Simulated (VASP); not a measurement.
# Ag (Im-3m) in VASP: a series of runs, part 2 of 2

VASP 6.6.1.

## (3) Equation of state, PBE, 17.43 Å³/atom (volume scaled by 0.96)

The input, INCAR:

```
SYSTEM = Ag
PREC = Accurate
ENCUT = 520
EDIFF = 1E-7
ISMEAR = -1
SIGMA = 0.05
LREAL = .False.
LASPH = .True.
NELM = 60
ALGO = Normal
ISIF = 2
LWAVE = .False.
LCHARG = .False.
GGA = PE
NBANDS = 12
```

The input, KPOINTS:

```
Automatic mesh
0
Gamma
  11 11 11
  0 0 0
```

The input, POSCAR:

```
Ag
1.0
   -1.6332775543      1.6332775543      1.6332775543
    1.6332775543     -1.6332775543      1.6332775543
    1.6332775543      1.6332775543     -1.6332775543
Ag
1
Direct
    0.0000000000      0.0000000000      0.0000000000
```

Potentials or basis: VASP PAW PBE potentials, release 64 (Ag).

Launch:

```bash
cat potpaw_PBE.64/Ag/POTCAR > POTCAR
mpirun -np 1 vasp_std > vasp.out
```

Run time: 6 s. Hardware: 1 thread of Intel Xeon Platinum 8559C (Emerald Rapids), shared host; peak memory 0.14 GiB.

Results (log left out):

| Quantity | Value |
| --- | --- |
| Free energy | -2.6912 eV |
| Pressure | 3.0 GPa |
| Band gap on the k mesh | none (metal or under the smearing width) |

## (4) Equation of state, PBE, 17.79 Å³/atom (volume scaled by 0.98)

The input, INCAR:

```
ALGO = Normal
EDIFF = 1E-7
ENCUT = 520
GGA = PE
ISIF = 2
ISMEAR = -1
LASPH = True
LCHARG = False
LREAL = False
LWAVE = False
NBANDS = 12
NELM = 100
PREC = Accurate
SIGMA = 0.05
```

The input, KPOINTS:

```
k-points
0
Gamma
  11 11 11
```

The input, POSCAR:

```
Ag
1.0
   -1.6445418934      1.6445418934      1.6445418934
    1.6445418934     -1.6445418934      1.6445418934
    1.6445418934      1.6445418934     -1.6445418934
Ag
1
Direct
    0.0000000000      0.0000000000      0.0000000000
```

Launch:

```bash
cat potpaw_PBE.64/Ag/POTCAR > POTCAR
mpirun -np 1 vasp_std > vasp.out
```

Run time: 6.2 s. Hardware: 1 thread of Intel Xeon Platinum 8559C (Emerald Rapids), shared host; peak memory 0.14 GiB.

The run converged. Its results:

```yaml
Free_energy: -2.6957 eV
Pressure: 0.9 GPa
Band_gap_on_the_k_mesh: none (metal or under the smearing width)
```

## (5) Equation of state, PBE, 18.52 Å³/atom (volume scaled by 1.02)

The input, INCAR:

```
  ALGO = Normal
  EDIFF = 1E-7
  ENCUT = 520
  GGA = PE
  ISIF = 2
  ISMEAR = -1
  LASPH = T
  LCHARG = F
  LREAL = F
  LWAVE = F
  NBANDS = 12
  NELM = 100
  PREC = Accurate
  SIGMA = 0.05
```

KPOINTS is that of step 4.

The input, POSCAR:

```
Ag
1.0
   -1.6666189156      1.6666189156      1.6666189156
    1.6666189156     -1.6666189156      1.6666189156
    1.6666189156      1.6666189156     -1.6666189156
Ag
1
Direct
    0.0000000000      0.0000000000      0.0000000000
```

Launch:

```bash
cat potpaw_PBE.64/Ag/POTCAR > POTCAR
mpirun -np 1 vasp_std > vasp.out
```

Run time: 6.5 s. Hardware: 1 thread of Intel Xeon Platinum 8559C (Emerald Rapids), shared host; peak memory 0.14 GiB.

Results (log left out):

```yaml
Free_energy: -2.6920 eV
Pressure: -2.5 GPa
Band_gap_on_the_k_mesh: none (metal or under the smearing width)
```

## (6) Equation of state, PBE, 18.88 Å³/atom (volume scaled by 1.04)

The input, INCAR:

```
SYSTEM = Ag
PREC = Accurate ; ENCUT = 520
EDIFF = 1E-7 ; ISMEAR = -1
SIGMA = 0.05 ; LREAL = .FALSE.
LASPH = .TRUE. ; NELM = 100
ALGO = Normal ; ISIF = 2
LWAVE = .FALSE. ; LCHARG = .FALSE.
GGA = PE ; NBANDS = 12
```

The input, KPOINTS:

```
regular mesh
0
G
  11 11 11
  0 0 0
```

The input, POSCAR:

```
Ag
1.0
   -1.6774414196      1.6774414196      1.6774414196
    1.6774414196     -1.6774414196      1.6774414196
    1.6774414196      1.6774414196     -1.6774414196
Ag
1
Direct
    0.0000000000      0.0000000000      0.0000000000
```

Potentials or basis: VASP PAW PBE potentials, release 64 (Ag).

Launch:

```bash
cat potpaw_PBE.64/Ag/POTCAR > POTCAR
mpirun -np 1 vasp_std > vasp.out
```

Run time: 6.1 s. Hardware: 1 thread of Intel Xeon Platinum 8559C (Emerald Rapids), shared host; peak memory 0.14 GiB.

Results (log left out):

| Quantity | Value |
| --- | --- |
| Free energy | -2.6849 eV |
| Pressure | -3.9 GPa |
| Band gap on the k mesh | none (metal or under the smearing width) |

## (7) Equation of state, PBE, 19.24 Å³/atom (volume scaled by 1.06)

The input, INCAR:

```
SYSTEM = Ag
PREC = Accurate
ENCUT = 520
EDIFF = 1E-7
ISMEAR = -1
SIGMA = 0.05
LREAL = .FALSE.
LASPH = .TRUE.
NELM = 100
ALGO = Normal
ISIF = 2
LWAVE = .FALSE.
LCHARG = .FALSE.
GGA = PE
NBANDS = 12
```

The input, KPOINTS:

```
Automatic mesh
0
G
  11 11 11
  0 0 0
```

The input, POSCAR:

```
Ag
1.0
   -1.6881260479      1.6881260479      1.6881260479
    1.6881260479     -1.6881260479      1.6881260479
    1.6881260479      1.6881260479     -1.6881260479
Ag
1
Direct
    0.0000000000      0.0000000000      0.0000000000
```

Launch:

```bash
cat potpaw_PBE.64/Ag/POTCAR > POTCAR
mpirun -np 1 vasp_std > vasp.out
```

It took 6.2 s on 1 thread of Intel Xeon Platinum 8559C (Emerald Rapids), shared host; peak memory 0.13 GiB.

It converged, with:

```yaml
Free_energy: -2.6749 eV
Pressure: -5.1 GPa
Band_gap_on_the_k_mesh: none (metal or under the smearing width)
```

## (8) Equation of state, PBE

This step only gathers the single runs of the series.

Results:

| Item | Value |
| --- | --- |
| Equilibrium volume | 17.98 Å³/atom |
| Bulk modulus | 89 GPa |
| Pressure derivative of the bulk modulus | 5.7 |

Energy against volume, from the lowest point:
| volume (Å³/atom) | energy (meV/atom) |
| --- | --- |
| 17.065 | 14.08 |
| 17.428 | 4.57 |
| 17.791 | 0.09 |
| 18.154 | 0.00 |
| 18.517 | 3.76 |
| 18.880 | 10.85 |
| 19.243 | 20.86 |

## (9) Equation of state, PBEsol, 17.06 Å³/atom (volume scaled by 0.94)

The input, INCAR:

```
PREC = Accurate ; ENCUT = 520
EDIFF = 1E-7 ; ISMEAR = -1
SIGMA = 0.05 ; LREAL = F
LASPH = T ; NELM = 100
ALGO = Normal ; ISIF = 2
LWAVE = F ; LCHARG = F
GGA = PS ; NBANDS = 12
```

The input, KPOINTS:

```
regular mesh
0
Gamma
  11 11 11
```

The input, POSCAR:

```
Ag
1.0
   -1.6218556592      1.6218556592      1.6218556592
    1.6218556592     -1.6218556592      1.6218556592
    1.6218556592      1.6218556592     -1.6218556592
Ag
1
Direct
    0.0000000000      0.0000000000      0.0000000000
```

Potentials or basis: VASP PAW PBE potentials, release 64 (Ag).

Launch:

```bash
cat potpaw_PBE.64/Ag/POTCAR > POTCAR
mpirun -np 1 vasp_std > vasp.out
```

Wall time 7.5 s (1 thread of Intel Xeon Platinum 8259CL at 2.50GHz (Skylake/Cascade Lake), shared host); peak memory 0.14 GiB.

It converged, with:

```yaml
Free_energy: -3.2796 eV
Pressure: -2.0 GPa
Band_gap_on_the_k_mesh: none (metal or under the smearing width)
```

Caveat: the PAW data sets were made with another functional, which shifts forces and pressure a little.

## (10) Equation of state, PBEsol, 17.43 Å³/atom (volume scaled by 0.96)

INCAR is that of step 9.

KPOINTS is that of step 9.

The input, POSCAR:

```
Ag
1.0
   -1.6332775543      1.6332775543      1.6332775543
    1.6332775543     -1.6332775543      1.6332775543
    1.6332775543      1.6332775543     -1.6332775543
Ag
1
Direct
    0.0000000000      0.0000000000      0.0000000000
```

Launch:

```bash
cat potpaw_PBE.64/Ag/POTCAR > POTCAR
mpirun -np 1 vasp_std > vasp.out
```

Run time: 7.9 s. Hardware: 1 thread of Intel Xeon Platinum 8259CL at 2.50GHz (Skylake/Cascade Lake), shared host; peak memory 0.14 GiB.

It converged, with:

```
Free energy            : -3.2729 eV
Pressure               : -4.1 GPa
Band gap on the k mesh : none (metal or under the smearing width)
```

Caveat: the PAW data sets were made with another functional, which shifts forces and pressure a little.

## (11) Equation of state, PBEsol, 17.79 Å³/atom (volume scaled by 0.98)

INCAR is that of step 10.

KPOINTS is that of step 10.

The input, POSCAR:

```
Ag
1.0
   -1.6445418934      1.6445418934      1.6445418934
    1.6445418934     -1.6445418934      1.6445418934
    1.6445418934      1.6445418934     -1.6445418934
Ag
1
Direct
    0.0000000000      0.0000000000      0.0000000000
```

Launch:

```bash
cat potpaw_PBE.64/Ag/POTCAR > POTCAR
mpirun -np 1 vasp_std > vasp.out
```

Run time: 7.4 s. Hardware: 1 thread of Intel Xeon Platinum 8259CL at 2.50GHz (Skylake/Cascade Lake), shared host; peak memory 0.14 GiB.

The run converged. Its results:

```yaml
Free_energy: -3.2618 eV
Pressure: -5.9 GPa
Band_gap_on_the_k_mesh: none (metal or under the smearing width)
```

Caveat: the PAW data sets were made with another functional, which shifts forces and pressure a little.

## (12) Equation of state, PBEsol, 18.52 Å³/atom (volume scaled by 1.02)

INCAR is that of step 11.

KPOINTS is that of step 11.

The input, POSCAR:

```
Ag
1.0
   -1.6666189156      1.6666189156      1.6666189156
    1.6666189156     -1.6666189156      1.6666189156
    1.6666189156      1.6666189156     -1.6666189156
Ag
1
Direct
    0.0000000000      0.0000000000      0.0000000000
```

Potentials or basis: VASP PAW PBE potentials, release 64 (Ag).

Launch:

```bash
cat potpaw_PBE.64/Ag/POTCAR > POTCAR
mpirun -np 1 vasp_std > vasp.out
```

Wall time 7 s (1 thread of Intel Xeon Platinum 8259CL at 2.50GHz (Skylake/Cascade Lake), shared host); peak memory 0.14 GiB.

It converged, with:

```
Free energy            : -3.2288 eV
Pressure               : -8.7 GPa
Band gap on the k mesh : none (metal or under the smearing width)
```

Caveat: the PAW data sets were made with another functional, which shifts forces and pressure a little.

## (13) Equation of state, PBEsol, 18.88 Å³/atom (volume scaled by 1.04)

INCAR is that of step 12.

KPOINTS is that of step 12.

The input, POSCAR:

```
Ag
1.0
   -1.6774414196      1.6774414196      1.6774414196
    1.6774414196     -1.6774414196      1.6774414196
    1.6774414196      1.6774414196     -1.6774414196
Ag
1
Direct
    0.0000000000      0.0000000000      0.0000000000
```

Launch:

```bash
cat potpaw_PBE.64/Ag/POTCAR > POTCAR
mpirun -np 1 vasp_std > vasp.out
```

Wall time 7.5 s (1 thread of Intel Xeon Platinum 8259CL at 2.50GHz (Skylake/Cascade Lake), shared host); peak memory 0.14 GiB.

The run converged. Its results:

| Quantity | Value |
| --- | --- |
| Free energy | -3.2079 eV |
| Pressure | -9.9 GPa |
| Band gap on the k mesh | none (metal or under the smearing width) |

Caveat: the PAW data sets were made with another functional, which shifts forces and pressure a little.

## (14) Equation of state, PBEsol, 19.24 Å³/atom (volume scaled by 1.06)

INCAR is that of step 13.

KPOINTS is that of step 13.

The input, POSCAR:

```
Ag
1.0
   -1.6881260479      1.6881260479      1.6881260479
    1.6881260479     -1.6881260479      1.6881260479
    1.6881260479      1.6881260479     -1.6881260479
Ag
1
Direct
    0.0000000000      0.0000000000      0.0000000000
```

Launch:

```bash
cat potpaw_PBE.64/Ag/POTCAR > POTCAR
mpirun -np 1 vasp_std > vasp.out
```

Run time: 7.1 s. Hardware: 1 thread of Intel Xeon Platinum 8259CL at 2.50GHz (Skylake/Cascade Lake), shared host; peak memory 0.14 GiB.

The run converged. Its results:

```
Free energy            : -3.1845 eV
Pressure               : -10.9 GPa
Band gap on the k mesh : none (metal or under the smearing width)
```

Caveat: the PAW data sets were made with another functional, which shifts forces and pressure a little.

## (15) Equation of state, PBEsol

Potentials or basis: VASP PAW PBE potentials, release 64 (Ag).

No new run: the results of the series are fitted here.

Results:

```yaml
Equilibrium_volume: "16.78 Å³/atom (rough: see the caveat)"
Bulk_modulus: 116 GPa (rough)
```

Energy against volume, from the lowest point:
```
volume (Å³/atom)  energy (meV/atom)
          17.065               0.00
          17.428               6.70
          17.791              17.78
          18.154              32.65
          18.517              50.79
          18.880              71.73
          19.243              95.07
```

Caveat: the minimum lies near or beyond the end of the volumes run; the PAW data sets were made with another functional, which shifts forces and pressure a little.
